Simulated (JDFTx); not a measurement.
The system is GaP.

```
Ga P
1.0
     3.84172    0.00000    0.00000
    -1.92086    3.32703    0.00000
     0.00000    0.00000    6.33293
Ga P
2 2
Direct
  0.33333 0.66667 0.00005
  0.66667 0.33333 0.50005
  0.33333 0.66667 0.37395
  0.66667 0.33333 0.87395
```

Measurements of this composition are mostly on another form, of space group No. 216.

Base run:

| Property | Result |
| --- | --- |
| Program | JDFTx 1.7.0 (patched build) |
| Functional | BLYP |
| Potentials or basis | PseudoDojo-SR-PBE-0.5-standard |
| Cutoff | 1088 eV |
| Density cutoff | 8708 eV |
| k mesh | 8 × 8 × 4 |
| Occupations | fermi-dirac, width 0.05 eV |
| Spin | no spin polarisation |

Its results: band gap on the k mesh 1.37 eV, direct; pressure 6.1 GPa; largest force 0.009 eV/Å.

Task: The run is repeated on the same cell with these changes: functional from BLYP to PBE; k mesh from 8 × 8 × 4 to 5 × 5 × 3. What comes out?

Result: Band gap on the k mesh 1.36 eV, direct; pressure 2.7 GPa; largest force 0.008 eV/Å.

Several settings changed at once, so the effect can't be laid on one alone.

Caveats: the potentials were made for another functional, which shifts forces and pressure (some runs); an odd mesh through Γ misses points on the zone boundary, where band edges often lie (some runs).

Wall-clock times with 4 atoms in the input: PBE single point, 1.7 min; BLYP single point, 4.8 min. They ran on one thread of Arm Neoverse V2. Launch command: `jdftx -c 1 -i GaP.in -o GaP.out`. Each time covers all that its run computed. The hosts were shared with other jobs, which can slow a run.
